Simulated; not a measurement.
Space group R3m:H (No. 160). a = 3.326 Å, b = 3.326 Å, c = 20.590 Å, α = 90.00°, β = 90.00°, γ = 120.00°
```
atom site symmetry x y z
  Na    3a        3m  0.0000  0.0000  0.1654
   V    3a        3m  0.6667  0.3333  0.3315
   S    3a        3m  0.3333  0.6667  0.0663
   S    3a        3m  0.3333  0.6667  0.2634
```

Equation of state of this NaVS$_{2}$ structure (not necessarily the ground state), with shape and atoms relaxed at each volume where symmetry leaves them free. It has no gap at any of these volumes. These are results of DFT PBEsol, scalar-relativistic, plane waves, PAW, not measurements.

Settings: cutoff 420 eV, Γ-centred mesh 12×12×12 on the computed 4-atom cell, Gaussian smearing of 0.10 eV; no spin polarisation.

| V (Å³/atom) | E − E(largest V) (meV/atom) | P (GPa) |
| --- | --- | --- |
| 15.454 | 2.85 | 5.14 |
| 15.947 | -8.61 | 2.36 |
| 16.440 | -12.16 | -0.01 |
| 16.933 | -8.95 | -2.03 |
| 17.427 | 0.00 | -3.73 |

Q: Fit a third-order Birch–Murnaghan equation to E(V).

A: V0 = 16.44 Å³/atom, B0 = 73 GPa, B0' = 4.4.

Cost: 5 runs of about 10 core-minutes in all, on Arm Neoverse V1 (shared hosts).